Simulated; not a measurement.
**Settings compared: YMnO₃**

The command:

```bash
dft run input.yaml --threads 1 --pin off --max-ram 2560MiB --backend cpu --events-out ev --progress --plain --runs-dir out
```

input.yaml:

```yaml
crystal:
  lattice:
    - [1.817088, 3.1473, 0.0]
    - [-3.634186, 0.0, 0.0]
    - [0.0, 0.0, 11.366248]
  atoms:
    - { symbol: "Y", position: [0.0, 0.0, 0.0] }
    - { symbol: "Y", position: [0.0, 0.0, 0.5] }
    - { symbol: Mn, position: [0.66667, 0.33334, 0.25] }
    - { symbol: Mn, position: [0.33333, 0.66667, 0.75] }
    - { symbol: O, position: [0.0, 0.0, 0.25] }
    - { symbol: O, position: [0.0, 0.0, 0.75] }
    - { symbol: O, position: [0.66667, 0.33334, 0.08707] }
    - { symbol: O, position: [0.33333, 0.66667, 0.58707] }
    - { symbol: O, position: [0.66667, 0.33334, 0.41293] }
    - { symbol: O, position: [0.33334, 0.66667, 0.91293] }
  symmetry: { tolerance: 0.0003 }
kpoints:
  mp_grid: { grid: [6, 6, 2], shift: [0, 0, 0] }
magnetization:
  spin_polarized: false
scf:
  occupations: { method: fermi_dirac }
hamiltonian:
  pseudopotentials: { kind: paw }
  xc: pbe
basis:
  ecutwfc: 420
output:
  forces: true
  stress: true
  eigenvalues: true
  write_density: true
  write_potential: true
  elf: true
  volumetric_format: npy
```

Origin of the cell: a database entry, scaled a little.

The smearing width isn't typed, so it takes its default of 0.1 eV.

Output of this run (shortened):

```
Warning: the atoms were moved onto the symmetric positions of the space group found under crystal.symmetry.tolerance 3.0e-4 (fractional; no operation is sought that the atoms, as they stand i […]
Pseudopotentials: kind: paw
Pseudopotential: Y, paw, valence charge 11, recommended cutoff 420 eV (normal), Y.paw
Pseudopotential: Mn, paw, valence charge 15, recommended cutoff 420 eV (normal), Mn.paw
Pseudopotential: O, paw, valence charge 6, recommended cutoff 420 eV (normal), O.paw
Functional definition: PBE
  exchange = pbe_x(kappa = kappa, mu = beta*pi^2/3)
  correlation = pbe_c(beta = beta)
Crystal: 10 atoms, lattice volume = 130.006 Å³
Basis set: ecut = 420 eV, 2485 PW (Γ), exchange–correlation on 50×50×160 points (8 copies of the dense FFT grid, shifted against one another)
Bands: 54, of which v1, the nominal top of the filled ones, is band 44 counted from 1 (43 counted from 0)
Symmetry: 24 space group operations
[… 8 lines left out …]
Initial density: superposition of atomic densities (neutral atoms: chi_scale 0, normalization atom), corrected by the library's trained network
Functional: x = pbe(κ = 0.804, μ = 0.219515), c = pbe(β = 0.066725)
SCF iter   1: F=—  HF=-18907.161403 eV  Δρ=2.41e-3  dr2=6.59e-3
SCF iter   2: F=—  HF=-18907.164371 eV  Δρ=2.30e-3  dr2=4.03e-3
SCF iter   3: F=—  HF=-18907.164083 eV  Δρ=1.90e-3  dr2=4.09e-3
SCF iter   4: F=—  HF=-18907.163774 eV  Δρ=9.30e-4  dr2=1.67e-3
SCF iter   5: F=—  HF=-18907.163600 eV  Δρ=5.29e-4  dr2=3.95e-4
SCF iter   6: F=—  HF=-18907.163559 eV  Δρ=1.15e-4  dr2=1.93e-5
SCF iter   7: F=—  HF=-18907.163528 eV  Δρ=6.51e-5  dr2=4.49e-6
SCF iter   8: F=-18907.163527 eV  HF=-18907.163527 eV  Δρ=8.21e-6  dr2=6.52e-8
SCF 1 converged in 8 iterations: F = -18907.163527 eV  dr2 = 6.52e-8
SCF converged after 8 iterations
Free energy (F): -18907.163527 eV
Harris-Foulkes:  -18907.163527 eV  (|F-HF|=9.06e-9)
Internal energy: -18906.579306 eV  (E = F + TS)
E sigma→0 (E₀):  -18906.871416 eV
Entropy (-TS):   -0.584221 eV (-58.422 meV/atom)
Fermi energy:    10.486612 eV
--- Per-component energies (eV) ---
  E_band       = -798.573270
  E_kinetic    = 2259.577603
  E_local      = -7932.786319  (includes V_loc(G=0)·N_el)
  E_nonlocal   = 870.154886
  E_hartree    = 3083.057212
  E_xc         = -1015.204307
  E_vxc        = -1251.891738  (∫ρ·V_xc dr)
  E_paw        = -9193.857015  (= ΣΔE_a)
  E_vpaw       = -909.764485  (= ΣTr[D̂ρ^β])
  E_aug_tail   = 0.014371  (compensation charges beyond the density's cutoff)
  E_ewald      = -6977.535737
  E_smearing   = -0.584221  (= −TS)
  Σ components = -18907.163527   (vs F -18907.163527, Δ=0.00e0)
--- Forces (eV/Å), atoms counted from 1 ---
  atom   1  Y      0.000000    -0.000000     0.000000
  atom   2  Y     -0.000000     0.000000    -0.000000
  atom   3  Mn    -0.000000    -0.000000     0.000000
[… 2 lines left out …]
  atom   6  O      0.000000     0.000000     0.000000
  atom   7  O     -0.000000    -0.000000    -0.649036
  atom   8  O     -0.000000    -0.000000    -0.649036
  atom   9  O      0.000000    -0.000000     0.649036
  atom  10  O     -0.000000    -0.000000     0.649036
  max |Σ_I F_I| component: 1.03e-16 eV/Å
--- Stress (GPa, compression-positive) ---
      -11.994889      -0.000000      -0.000000
       -0.000000     -11.994889      -0.000000
       -0.000000      -0.000000      -1.576325
  P = ⅓ Tr σ = -8.5220 GPa (-85.220 kbar)
```

The same input was run again with these changes:

1. `basis.xc_grid` default → 2; `hamiltonian.dispersion` default → d3bjatm
2. `scf.occupations.method` fermi_dirac → methfessel_paxton; `scf.occupations.width` default → 0.1
3. `total_charge` default → -1; `scf.n_extra_bands` default → 16; `hamiltonian.hubbard` default → { sites: [{ species: Mn, l: d, u_eff: 1.0 }], double_counting: fll }
4. `scf.occupations.method` fermi_dirac → methfessel_paxton; `scf.occupations.width` default → 0.15

| run | end | SCF iterations | P (GPa) | max force component (eV/Å) | moment (μB) | ΔE(σ→0) (meV/atom) |
| --- | --- | --- | --- | --- | --- | --- |
| base | converged | 8 | -8.52 | 0.649 | – | 0 |
| 1 | converged | 8 | -10.66 | 0.646 | – | – |
| 2 | converged | 9 | -8.99 | 0.715 | – | 5.32 |
| 3 | converged | 14 | – | 1.817 | – | – |
| 4 | converged | 9 | -8.97 | 0.705 | – | 5.11 |

Energies are compared only where functional, datasets, charge and starting cell are the same.

Caveats of the base run: no spin polarisation, so a magnetic state may lie lower; the k mesh is coarse if the cell is a metal.

Run 3: charged cell with a uniform background, whose pressure depends on convention.

The base run took 8.8 s on 1 thread of Arm Neoverse V2, on a shared host, peak memory 0.42 GiB, from the program's own first density.
